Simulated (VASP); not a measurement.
# H4C (I-43m) in VASP: a series of runs

One crystal, H4C, is run at these levels: PBE; tasks: single point, relaxation of cell and atoms.

Everything below comes from runs of VASP 6.6.1. Logs are shortened: lines on timing, memory, paths and dates and some standing lists are left out, and cuts for length are marked.

## 1. Starting point

It takes space group I-43m (No. 217, cubic). Conventional cell: a = 5.006 Å, b = 5.006 Å, c = 5.006 Å, α = 90.00°, β = 90.00°, γ = 90.00°. H (site symmetry 3m) is surrounded by 1 C at 1.10 Å. C (site symmetry -43m) has 4 H at 1.10 Å as nearest neighbours.

The cell comes from a database or a generator and needn't be the stable form of this composition.

## 2. Single point, PBE

INCAR

```
SYSTEM = H4C
  PREC = Accurate
  ENCUT = 520
  EDIFF = 1E-6
  ISMEAR = 0
  SIGMA = 0.02
  LREAL = .False.
  LASPH = .True.
  NELM = 100
  ALGO = Fast
  ISIF = 2
  LWAVE = .False.
  LCHARG = .False.
  GGA = PE
  NBANDS = 12
```

KPOINTS

```
regular mesh
0
Gamma
  6 6 6
  0 0 0
```

POSCAR

```
H4C
1.0
   -2.5029185331      2.5029185331      2.5029185331
    2.5029185331     -2.5029185331      2.5029185331
    2.5029185331      2.5029185331     -2.5029185331
H C
4 1
Direct
    0.0000000000      0.0000000000      0.7472112713
    0.7472112713      0.0000000000      0.0000000000
    0.0000000000      0.7472112713      0.0000000000
    0.2527887287      0.2527887287      0.2527887287
    0.0000000000      0.0000000000      0.0000000000
```

Potentials or basis: VASP PAW PBE potentials, release 64 (H, C).

Started as:

```
$ cat potpaw_PBE.64/H/POTCAR potpaw_PBE.64/C/POTCAR > POTCAR
$ mpirun -np 1 vasp_std > vasp.out
```

OUTCAR:

```text
SYSTEM = H4C
   PREC = Accurate
   ENCUT = 520
   EDIFF = 1E-6
   ISMEAR = 0
   LREAL = .False.
   LASPH = .True.
   NELM = 100
   ISIF = 2
   GGA = PE

 ion  position               nearest neighbor table
   1  0.000  0.000  0.747-   5 1.10
   2  0.747  0.000  0.000-   5 1.10
   3  0.000  0.747  0.000-   5 1.10
   4  0.253  0.253  0.253-   5 1.10
   5  0.000  0.000  0.000-   1 1.10   2 1.10   3 1.10   4 1.10

  LATTYP: Found a body centered cubic cell.
 ALAT       =     5.0058370662

  Lattice vectors:

 A1 = (  -2.5029185331,   2.5029185331,   2.5029185331)
 A2 = (   2.5029185331,  -2.5029185331,   2.5029185331)
 A3 = (   2.5029185331,   2.5029185331,  -2.5029185331)

Analysis of symmetry for initial positions (statically):
=====================================================================
 Subroutine PRICEL returns:
 Original cell was already a primitive cell.

 Routine SETGRP: Setting up the symmetry group for a
 body centered cubic supercell.

 Subroutine GETGRP returns: Found 24 space group operations
 (whereof 24 operations were pure point group operations)
 out of a pool of 48 trial point group operations.

The static configuration has the point symmetry T_d .

Analysis of symmetry for dynamics (positions and initial velocities):
=====================================================================
 Subroutine PRICEL returns:
 Original cell was already a primitive cell.

 Routine SETGRP: Setting up the symmetry group for a
 body centered cubic supercell.

 Subroutine GETGRP returns: Found 24 space group operations
 (whereof 24 operations were pure point group operations)
 out of a pool of 48 trial point group operations.

The dynamic configuration has the point symmetry T_d .

 Subroutine INISYM returns: Found 24 space group operations
 (whereof 24 operations are pure point group operations),
 and found     1 'primitive' translations

----------------------------------------------------------------------------------------

                                     Primitive cell

  volume of cell :      62.7191

  direct lattice vectors                    reciprocal lattice vectors
    -2.502918533  2.502918533  2.502918533     0.000000000  0.199766790  0.199766790
     2.502918533 -2.502918533  2.502918533     0.199766790  0.000000000  0.199766790
     2.502918533  2.502918533 -2.502918533     0.199766790  0.199766790  0.000000000

  length of vectors
     4.335182067  4.335182067  4.335182067     0.282512903  0.282512903  0.282512903

  position of ions in fractional coordinates (direct lattice)
     0.000000000  0.000000000  0.747211271
     0.747211271  0.000000000  0.000000000
     0.000000000  0.747211271  0.000000000
     0.252788729  0.252788729  0.252788729
     0.000000000  0.000000000  0.000000000

  ion indices of the primitive-cell ions
   primitive index   ion index
                 1           1
                 2           2
                 3           3
                 4           4
                 5           5

----------------------------------------------------------------------------------------

 KPOINTS: regular mesh

Automatic generation of k-mesh.
 Grid dimensions read from file:
 generate k-points for:    6    6    6

 Generating k-lattice:

  Cartesian coordinates                     Fractional coordinates (reciprocal lattice)
     0.000000000  0.033294465  0.033294465     0.166666667  0.000000000  0.000000000
     0.033294465  0.000000000  0.033294465     0.000000000  0.166666667  0.000000000
     0.033294465  0.033294465  0.000000000     0.000000000  0.000000000  0.166666667

  Length of vectors
     0.047085484  0.047085484  0.047085484

  Shift w.r.t. Gamma in fractional coordinates (k-lattice)
     0.000000000  0.000000000  0.000000000

 Subroutine IBZKPT returns following result:
 ===========================================

 Found     16 irreducible k-points:

 Following reciprocal coordinates:
            Coordinates               Weight
  0.000000  0.000000  0.000000      1.000000
  0.166667  0.000000  0.000000     12.000000
  0.333333  0.000000  0.000000     12.000000
  0.500000  0.000000  0.000000      6.000000
  0.166667  0.166667  0.000000     24.000000
  0.333333  0.166667  0.000000     48.000000
[... 8 lines left out ...]
  0.500000  0.500000  0.333333     12.000000
  0.500000  0.500000  0.500000      1.000000
   k-points           NKPTS =     16   k-points in BZ     NKDIM =     16   number of bands    NBANDS=     12
   number of dos      NEDOS =    301   number of ions     NIONS =      5
   total plane-waves  NPLWV =  32768
   dimension x,y,z NGX =    32 NGY =   32 NGZ =   32
   dimension x,y,z NGXF=    64 NGYF=   64 NGZF=   64
   ions per type =               4   1
   NGX,Y,Z   is equivalent  to a cutoff of  12.27, 12.27, 12.27 a.u.
   NGXF,Y,Z  is equivalent  to a cutoff of  24.54, 24.54, 24.54 a.u.
 SYSTEM =  H4C
   PREC   = accura    normal or accurate (medium, high low for compatibility)
   ISTART =      0    job   : 0-new  1-cont  2-samecut
   ICHARG =      2    charge: 1-file 2-atom 10-const
   ISPIN  =      1    spin polarized calculation?
   LNONCOLLINEAR =      F non collinear calculations
   LSORBIT =      F    spin-orbit coupling
   LASPH  =      T    aspherical Exc in radial PAW
   ENCUT  =  520.0 eV  38.22 Ry    6.18 a.u.   8.06  8.06  8.06*2*pi/ulx,y,z
   NELM   =    100;   NELMIN=  2; NELMDL= -5     # of ELM steps
   EDIFF  = 0.1E-05   stopping-criterion for ELM
[... 8 lines left out ...]
   TEBEG  =    0.0;   TEEND  =   0.0 temperature during run
   PSTRESS=    0.0 pullay stress
   NELECT =       8.0000    total number of electrons
   NUPDOWN=      -1.0000    fix difference up-down
   EMIN   =  10.00;   EMAX   =-10.00  energy-range for DOS
   EFERMI =   0.00;   METHOD = LEGACY
   ISMEAR =     0;   SIGMA  =   0.02  broadening in eV -4-tet -1-fermi 0-gaus
   EFERMI_NEDOS =   21; number of points for ismear=-14 and -15
   IALGO  =     68    algorithm
   IMIX   =      4    mixing-type and parameters
     AMIX     =   0.40;   BMIX     =  1.00
     AMIX_MAG =   1.60;   BMIX_MAG =  1.00
  volume/ion in A,a.u.               =      12.54        84.65
  Fermi-wavevector in a.u.,A,eV,Ry     =   0.824084  1.557293  9.239911  0.679114
  Thomas-Fermi vector in A             =   1.935707
   LORBIT       =      0    0 simple, 1 ext, 2 COOP (PROOUT), +10 PAW based schemes
   GGA     = PE    functional components
   LHFCALC =     F    Hartree Fock is set to
   AEXX    =    0.0000 exact exchange contribution
   IVDW    =     0    specifies the selected vdW correction
   LEPSILON=     F    determine dielectric tensor
   LRPA    =     F    only Hartree local field effects (RPA)
 non-spin polarized calculation
 RMM-DIIS sequential band-by-band and
 Gauss-broadening in eV      SIGMA  =   0.02
  energy-cutoff  :      520.00
  volume of cell :       62.72
 maximum number of plane-waves:      1721
   NGX = 17   NGY = 17   NGZ = 17

 number of electron       8.0000001 magnetization

 Free energy of the ion-electron system (eV)
  ---------------------------------------------------
  ext. energy  EPLUGINS =         0.00000000
  ---------------------------------------------------
  free energy    TOTEN  =       -24.07339544 eV

  energy without entropy =      -24.07339544  energy(sigma->0) =      -24.07339544

 E-fermi :  -6.8903     XC(G=0):  -5.6021

 val. band max:       -7.0551433586   @ k =   0.0000   0.0000   0.0000
 cond. band min:       0.5768198336   @ k =   0.0000   0.0000   0.0000
 fundamental gap:      7.6319631922
 Fermi energy:        -6.8903194425

 k-point     1 :       0.0000    0.0000    0.0000
  band No.  band energies     occupation
      1     -15.1618      2.00000
      2      -7.0551      2.00000
      3      -7.0551      2.00000
      4      -7.0551      2.00000
      5       0.5768      0.00000
      6       5.3789      0.00000
      7       5.3789      0.00000
      8       5.3789      0.00000
      9       9.3469      0.00000
     10       9.3469      0.00000
     11      10.0076      0.00000
     12      10.0076      0.00000

 k-point     2 :       0.1667    0.0000    0.0000
  band No.  band energies     occupation
      1     -15.1138      2.00000
      2      -7.2494      2.00000
      3      -7.1177      2.00000
      4      -7.0582      2.00000
      5       1.0166      0.00000
      6       4.9912      0.00000
      7       5.0960      0.00000
      8       5.8731      0.00000
      9       8.0867      0.00000
     10       8.6771      0.00000
     11      10.9736      0.00000
     12      12.1856      0.00000

 k-point     3 :       0.3333    0.0000    0.0000
  band No.  band energies     occupation
      1     -15.0144      2.00000
      2      -7.6129      2.00000
      3      -7.2384      2.00000
      4      -7.0647      2.00000
      5       1.9939      0.00000
      6       4.3551      0.00000
      7       4.4227      0.00000
      8       7.1974      0.00000
      9       8.2110      0.00000
     10       8.4687      0.00000
     11      10.0726      0.00000
     12      11.5066      0.00000

 k-point     4 :       0.5000    0.0000    0.0000
  band No.  band energies     occupation
      1     -14.9628      2.00000
      2      -7.7850      2.00000
      3      -7.2967      2.00000
      4      -7.0681      2.00000
      5       2.5814      0.00000
      6       3.9918      0.00000
      7       4.1958      0.00000
      8       8.3590      0.00000
      9       8.5917      0.00000
     10       8.6301      0.00000
     11       9.1127      0.00000
     12      10.9400      0.00000

 k-point     5 :       0.1667    0.1667    0.0000
  band No.  band energies     occupation
      1     -15.0399      2.00000
      2      -7.4961      2.00000
      3      -7.2001      2.00000
      4      -7.1046      2.00000
      5       1.7552      0.00000
      6       4.5467      0.00000
      7       4.5705      0.00000
      8       6.7531      0.00000
      9       7.5368      0.00000
     10       9.3483      0.00000
     11      10.3760      0.00000
     12      12.1020      0.00000
[... 108 lines left out ...]
      1     -14.9128      2.00000
      2      -7.6474      2.00000
      3      -7.4872      2.00000
      4      -7.2517      2.00000
      5       3.3596      0.00000
      6       4.1116      0.00000
      7       4.5462      0.00000
      8       6.5989      0.00000
      9       7.3247      0.00000
     10       8.2182      0.00000
     11      10.0424      0.00000
     12      11.0476      0.00000

 k-point    14 :      -0.3333    0.3333    0.3333
  band No.  band energies     occupation
      1     -14.9008      2.00000
      2      -7.5472      2.00000
      3      -7.4454      2.00000
      4      -7.4454      2.00000
      5       3.2048      0.00000
      6       4.4497      0.00000
      7       5.6657      0.00000
      8       5.6657      0.00000
      9       6.9165      0.00000
     10       7.4002      0.00000
     11      10.9976      0.00000
     12      10.9976      0.00000

 k-point    15 :       0.5000    0.5000    0.3333
  band No.  band energies     occupation
      1     -14.8613      2.00000
      2      -7.6310      2.00000
      3      -7.5104      2.00000
      4      -7.4567      2.00000
      5       3.8418      0.00000
      6       3.8764      0.00000
      7       5.6652      0.00000
      8       5.8489      0.00000
      9       7.0935      0.00000
     10       8.4466      0.00000
     11       9.4802      0.00000
     12       9.9796      0.00000

 k-point    16 :       0.5000    0.5000    0.5000
  band No.  band energies     occupation
      1     -14.8261      2.00000
      2      -7.5775      2.00000
      3      -7.5775      2.00000
      4      -7.5775      2.00000
      5       3.7936      0.00000
      6       3.7936      0.00000
      7       6.5726      0.00000
      8       6.5726      0.00000
      9       6.5726      0.00000
     10       9.1556      0.00000
     11       9.3149      0.00000
     12       9.3149      0.00000

------------------------ aborting loop because EDIFF is reached ----------------------------------------

  FORCE on cell =-STRESS in cart. coord.  units (eV):
  Direction    XX          YY          ZZ          XY          YZ          ZX
  --------------------------------------------------------------------------------------
  -------------------------------------------------------------------------------------
  Total       -0.0243013     -0.0243013     -0.0243013      0.0000000      0.0000000      0.0000000
  in kB       -0.6207843     -0.6207843     -0.6207843      0.0000000      0.0000000      0.0000000
  external PRESSURE =      -0.6207843 kB  Pullay stress =       0.0000000 kB

 VOLUME and BASIS-vectors are now :
 -----------------------------------------------------------------------------
  energy-cutoff  :      520.00
  volume of cell :       62.72
      direct lattice vectors                 reciprocal lattice vectors
    -2.502918533  2.502918533  2.502918533     0.000000000  0.199766790  0.199766790
     2.502918533 -2.502918533  2.502918533     0.199766790  0.000000000  0.199766790
     2.502918533  2.502918533 -2.502918533     0.199766790  0.199766790  0.000000000

 POSITION                                       TOTAL-FORCE (eV/Angst)
 -----------------------------------------------------------------------------------
      1.87021      1.87021     -1.87021        -0.008423     -0.008423      0.008423
     -1.87021      1.87021      1.87021         0.008423     -0.008423     -0.008423
      1.87021     -1.87021      1.87021        -0.008423      0.008423     -0.008423
      0.63271      0.63271      0.63271         0.008423      0.008423      0.008423
      0.00000      0.00000      0.00000        -0.000000     -0.000000     -0.000000
 -----------------------------------------------------------------------------------
    total drift:                               -0.000000     -0.000000     -0.000000

  FREE ENERGIE OF THE ION-ELECTRON SYSTEM (eV)
  ---------------------------------------------------
  free  energy   TOTEN  =       -24.0733954420 eV

  energy  without entropy=      -24.0733954420  energy(sigma->0) =      -24.07339544
```

Run time: 12 s. Hardware: 1 thread of Intel Xeon Platinum 8259CL at 2.50GHz (Skylake/Cascade Lake), shared host; peak memory 0.16 GiB.

What came out:

| Quantity | Value |
| --- | --- |
| Free energy | -24.0734 eV |
| Pressure | -0.1 GPa |
| Largest force | 0.015 eV/Å |
| Band gap on the k mesh | 7.63 eV, direct |

Forces in eV/Å, atoms in the order of the input:
```
H   -0.008 -0.008  0.008
H    0.008 -0.008 -0.008
H   -0.008  0.008 -0.008
H    0.008  0.008  0.008
C    0.000  0.000  0.000
```

A k mesh can miss the band edges. PBE gaps usually lie below the measured ones, often by a third to a half.

(Continued in part 2 of 2.)
